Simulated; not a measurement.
Here is a calculation.

The input input.yaml:

```yaml
crystal:
  lattice:
    - [-1.417614195, 1.972290155, 4.22046575]
    - [1.417614195, -1.972290155, 4.22046575]
    - [1.417614195, 1.972290155, -4.22046575]
  atoms:
    - { symbol: Pd, position: [0.33342373, 0.33342373, 0.0] }
    - { symbol: Pd, position: [0.66657627, 0.66657627, 0.0] }
    - { symbol: Nb, position: [0.0, 0.0, 0.0] }
hamiltonian:
  xc: pbesol
  pseudopotentials: { kind: paw }
kpoints:
  mp_grid: { grid: [10, 10, 10] }
scf:
  occupations: { method: fermi_dirac, width: 0.05 }
phonons:
  method: dfpt
```

Potentials or basis: built-in PAW.

Run with:

```console
$ dft run input.yaml --threads 2 --pin off --max-ram 5632MiB --backend cpu --events-out ev --progress --plain --runs-dir out
```

Q: Estimate the highest phonon frequency at Γ.

A: 185 cm⁻¹.

Q: Predict the band gap on the k mesh.

A: None (metal or under the smearing width).

Phonon frequencies in cm⁻¹ (negative: imaginary):
| q point | frequencies |
| --- | --- |
| (0.000, 0.000, 0.000) | 0 0 0 129 132 178 178 181 185 |

A run of the PBEsol phonon calculation behind this needed 2.2 min of wall time on 2 threads of Arm Neoverse V1, with a peak memory of 0.94 GiB. The host was shared, so the time is rough. The program was a development build.
